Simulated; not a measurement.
CdS: computed DOS

Space group P6_3mc (No. 186). a = 4.169 Å, b = 4.169 Å, c = 6.780 Å, α = 90.00°, β = 90.00°, γ = 120.00°
| atom | site | symmetry | x | y | z |
| --- | --- | --- | --- | --- | --- |
| Cd | 2b | 3m. | 0.6667 | 0.3333 | 0.5002 |
| S | 2b | 3m. | 0.6667 | 0.3333 | 0.8768 |

The runs use the primitive cell with vectors (4.169, 0.000, 0.000), (-2.084, 3.610, 0.000), (0.000, 0.000, 6.780) Å, to which the k mesh refers.

Structure from Materials Project entry mp-672 (possibly hypothetical), not relaxed further.

Theory: DFT, r2SCAN, all-electron LAPW, scalar-relativistic.

Settings: a Γ-centred 8×8×5 k mesh, Fermi–Dirac smearing of 0.02 eV, basis error target 1 meV/atom, no spin polarisation.

(1) Which of the resolved shells contributes most in the top eV of the valence band?

(2) Where is the centre of the filled Cd 4d states between -13 eV and the top of the filled states?

(3) Tabulate the density of states.

## Answers

(1) S 3p, with 90 % of all states there; Cd 4d follows with 6 %.

(2) -7.41 eV from the valence-band top.

(3) States per eV and cell, averaged over 0.4 eV, from -4.2 to 3.6 eV, with energies (bin centres) from the valence-band top; empty bins are left out. The partial columns, the largest 4 alone, are projections on Löwdin-orthogonalised atomic shells (those that the program's projection atoms carry: the occupied ones and, for some elements, an empty d or f shell; other empty shells have no column), summed over atoms of an element. Weights on diffuse s and p shells depend on that basis and aren't pure angular character.
```tsv
E (eV)	total	S 3p	Cd 5s	Cd 4d	S 3s
-4.1	1.65	1.11	0.47	0.04	0.01
-3.7	3.91	2.57	1.07	0.14	0.08
-3.3	1.99	1.31	0.44	0.11	0.10
-2.9	1.10	0.78	0.17	0.07	0.06
-2.5	2.10	1.76	0.13	0.10	0.04
-2.1	2.81	2.41	0.11	0.14	0.04
-1.7	3.79	3.36	0.07	0.18	0.03
-1.3	4.55	4.08	0.05	0.24	0.02
-0.9	5.47	4.94	0.03	0.32	0.01
-0.5	2.18	1.97	0.00	0.14	0.00
-0.1	0.45	0.41	0.00	0.03	0.00
1.9	0.01	0.00	0.01	0.00	0.00
2.3	0.07	0.01	0.04	0.00	0.01
2.7	0.16	0.03	0.09	0.00	0.03
3.1	0.30	0.06	0.17	0.00	0.05
3.5	0.72	0.15	0.40	0.00	0.08
```

The run behind this (4 atoms in its input) took 71 s on one thread (processor not recorded). Command: `dft run input.yaml --threads 1 --pin off --max-ram 3072MiB --backend cpu --events-out ev --progress --plain --runs-dir out`. The program was a development build.
